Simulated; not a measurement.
# ZnSe: the cost of one run

Computed with an electronic-structure code (DFT PBE, scalar-relativistic, plane waves, PAW, unless a step's input says otherwise).

4 further runs of the same task are left out: 2 that didn't finish, 2 set aside as unsound or not needed.

## Step 1: The starting structure

Symmetry: F-43m, No. 216, cubic system. The conventional cell has a = 5.665 Å, b = 5.665 Å, c = 5.665 Å, α = 90.00°, β = 90.00°, γ = 90.00°. Zn (site symmetry -43m) is surrounded by 4 Se at 2.45 Å. Around Se (site symmetry -43m) lie 4 Zn at 2.45 Å.

Structure file:

```cif
data_structure
_symmetry_space_group_name_H-M 'P 1'
_symmetry_Int_Tables_number 1
_cell_length_a 4.0057
_cell_length_b 4.0057
_cell_length_c 4.0057
_cell_angle_alpha 60.000
_cell_angle_beta 60.000
_cell_angle_gamma 60.000
_cell_volume 45.45
loop_
_atom_site_label
_atom_site_type_symbol
_atom_site_fract_x
_atom_site_fract_y
_atom_site_fract_z
_atom_site_occupancy
Zn1 Zn 0.00000 0.00000 0.00000 1
Se1 Se 0.25000 0.25000 0.25000 1
```

The structure comes from the Materials Project (structure only).

(A quick probe on a coarse mesh, which set the mesh and smearing, is not shown.)

## Step 3: Relaxing cell and atoms

The input, input.yaml:

```yaml
crystal:
  lattice:
    - [0.0, 2.83244254, 2.83244254]
    - [2.83244254, 0.0, 2.83244254]
    - [2.83244254, 2.83244254, 0.0]
  atoms:
    - { symbol: Zn, position: [0.0, 0.0, 0.0] }
    - { symbol: Se, position: [0.25, 0.25, 0.25] }
basis:
  ecutwfc: 420
kpoints:
  mp_grid: { grid: [8, 8, 8] }
hamiltonian:
  xc: pbe
scf:
  occupations: { method: gaussian, width: 0.02 }
output:
  forces: true
  stress: true
  eigenvalues: true
relax:
  adjacent_minimum: "off"
  f_tol: 0.005
  max_steps: 80
  cell: { stress_tol: 0.05 }
```

The run is started by

```sh
$ dft run input.yaml --threads 4 --pin off --max-ram 8192MiB --backend cpu --events-out ev --progress --plain --runs-dir out
```

Q: Estimate wall time and peak memory on 4 threads of Intel Xeon at 2.70GHz, shared host.

About 6.7 s, with a peak of 0.4 GiB.
